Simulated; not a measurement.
Crystal: Fe.

```
Fe
1.0
     0.02466    1.74032    1.76881
     1.76939    0.00758    1.78590
     1.79126    1.77927   -0.01429
Fe
1
Direct
  0.00000 0.00000 0.00000
```

This isn't the form of Fe at room conditions, which is bcc.

The cell isn't the ideal one: cell sheared at random, sigma 0.01, atoms nudged by 0.01 Å.

Alike in all runs: program unnamed; functional PBE; potentials or basis built-in PAW; cutoff 420 eV (not typed: the program's choice for these potentials); k mesh 13 × 13 × 13; occupations fermi-dirac, width 0.05 eV.

The same cell was started in several ways:

```csv
start,free energy over the lowest (meV/atom),net moment (μB),site or absolute moments (μB),gap
"collinear spin, ferromagnetic start of up to 3 μB",0.0,1.15,Fe +1.17,none (metal or under the smearing width)
no spin polarisation,56.2,-,-,none (metal or under the smearing width)
"collinear spin, random start of up to 2.74 μB",0.0,-1.15,Fe -1.17,none (metal or under the smearing width)
"collinear spin, ferromagnetic start of up to 4.5 μB",0.0,1.15,Fe +1.17,none (metal or under the smearing width)
```

Allowing spin polarisation gains 56 meV/atom. A still lower state may exist.

Caveats: the moment fell far below its start of 4.5 μB, so a state of higher moment may lie lower in energy (some runs).

Time and hardware: 4 timed runs behind this (PBE single point) took 2.4 to 27 s of wall time each, on 2 threads of AMD EPYC 9B45 (Zen 5). Launch command: `dft run input.yaml --threads 2 --pin off --max-ram 5632MiB --backend cpu --events-out ev --progress --plain --runs-dir out`. The hosts were shared, and the program was a development build.
